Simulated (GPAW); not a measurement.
Runs of GPAW 26.7.0 on Bi. The structure is cubic, space group Im-3m (No. 229). The conventional cell has a = 3.963 Å, b = 3.963 Å, c = 3.963 Å, α = 90.00°, β = 90.00°, γ = 90.00°. Around Bi (site symmetry m-3m) lie 8 Bi at 3.43 Å. This isn't the form of Bi at room conditions, which is rhombohedral.

```tsv
task	level	potentials or basis	spin	cell	k mesh	smearing	optimizer	fmax	max steps	convergence	band path	gap on the mesh (eV)	pressure (GPa)	relaxed volume (Å³/atom)
relaxation of cell and atoms	LDA	the program's PAW data sets (release 1.2.1) made for this functional, pw	off	relaxed	9 × 9 × 9	fermi-dirac 0.05 eV	BFGS	0.02 eV/Å	40	density=1e-05 forces=0.0001	-	none	0.0	29.27
band structure	LDA	the program's PAW data sets (release 1.2.1) made for this functional, pw	off	as given	9 × 9 × 9	fermi-dirac 0.05 eV	-	-	-	-	GHNGPH,PN	-	-3.4	-
relaxation of cell and atoms	BLYP+D4	PAW data sets generated in the run's folder for this functional, pw	off	relaxed	9 × 9 × 9	fermi-dirac 0.05 eV	LBFGS	0.02 eV/Å	40	density=1e-05 forces=0.0001	-	none	0.0	-
band structure	RPBE	the program's PAW data sets (release 1.2.1) made for this functional, pw	off	as given	9 × 9 × 9	fermi-dirac 0.05 eV	-	-	-	-	GHNGPH,PN	-	2.2	-
relaxation of cell and atoms	RPBE	the program's PAW data sets (release 1.2.1) made for this functional, pw	off	relaxed	9 × 9 × 9	fermi-dirac 0.05 eV	BFGS	0.05 eV/Å	40	density=1e-05 forces=0.0001	-	none	0.1	32.36
relaxation of cell and atoms	revPBE+D4	the program's PAW data sets (release 1.2.1) made for this functional, pw	off	relaxed	9 × 9 × 9	fermi-dirac 0.05 eV	LBFGS	0.02 eV/Å	60	density=1e-05 forces=0.0001	-	none	0.0	(b)
relaxation of cell and atoms	BLYP+D3(BJ)	PAW data sets generated in the run's folder for this functional, pw	off	relaxed to 2 GPa	9 × 9 × 9	fermi-dirac 0.05 eV	LBFGS	0.02 eV/Å	60	density=1e-05 forces=0.0001	-	none	2.1	-
single point	RPBE	the program's PAW data sets (release 1.2.1) made for this functional, pw	off	as given	9 × 9 × 9	gaussian 0.1 eV	-	-	-	-	-	none	2.2	-
relaxation of cell and atoms	RPBE+D4	the program's PAW data sets (release 1.2.1) made for this functional, pw	off	relaxed	9 × 9 × 9	fermi-dirac 0.05 eV	LBFGS	0.02 eV/Å	60	density=1e-05 forces=0.0001	-	none	0.0	(a)
band structure	r2SCAN	GPAW PAW data sets (gpaw-data 1.2.1), pw	SOC, no magnetisation	as given	7 × 7 × 7	fermi-dirac 0.05 eV	-	-	-	-	GHNGPH,PN	-	1.1	-
relaxation of cell and atoms	PBEsol	PAW data sets generated in the run's folder for this functional, pw	off	relaxed	9 × 9 × 9	fermi-dirac 0.05 eV	BFGS	0.05 eV/Å	100	density=1e-05 forces=0.0001	-	none	0.0	29.95
relaxation of cell and atoms	revPBE	the program's PAW data sets (release 1.2.1) made for this functional, pw	off	relaxed to 5 GPa	9 × 9 × 9	fermi-dirac 0.05 eV	LBFGS	0.02 eV/Å	40	density=1e-05 forces=0.0001	-	none	5.0	-
```

Alike in all rows: cutoff (eV) 600.

Fill in the values left out.

(a) 29.81; (b) 29.94.

Caveats: spin-orbit coupling is left out, which moves the levels of the heavy elements (some runs); the real-space grid changes only in steps as the cell moves (some runs); pairwise dispersion overbinds metals, which lowers pressure and volume (some runs); the relaxation stopped at its first step, so nothing moved (some runs); spin-orbit coupling was added after a scalar SCF, so levels and gaps hold it while energy, forces, pressure and moments don't (some runs); this program's spin-orbit splittings come out too wide for heavy elements (some runs); the PAW data sets were made with another functional, which shifts forces and pressure a little (some runs).

A k mesh can miss the band edges, and rows without SOC leave out spin-orbit coupling on Bi.

A gap of «none» marks a metal or a gap under the smearing width.

Runs at the PBE level aren't shown here.

Timing: 12 timed runs behind this needed 8.8 to 42 s of wall time each (median 24 s), on one thread of Arm Neoverse V1. For example: RPBE single point, 8.8 s; RPBE band structure, 16 s; revPBE cell relaxation, 23 s; RPBE+D4 cell relaxation, 26 s; LDA cell relaxation, 27 s; r2SCAN band structure, 42 s. The times give a sense of scale, and aren't a controlled comparison. The hosts were shared with other jobs.
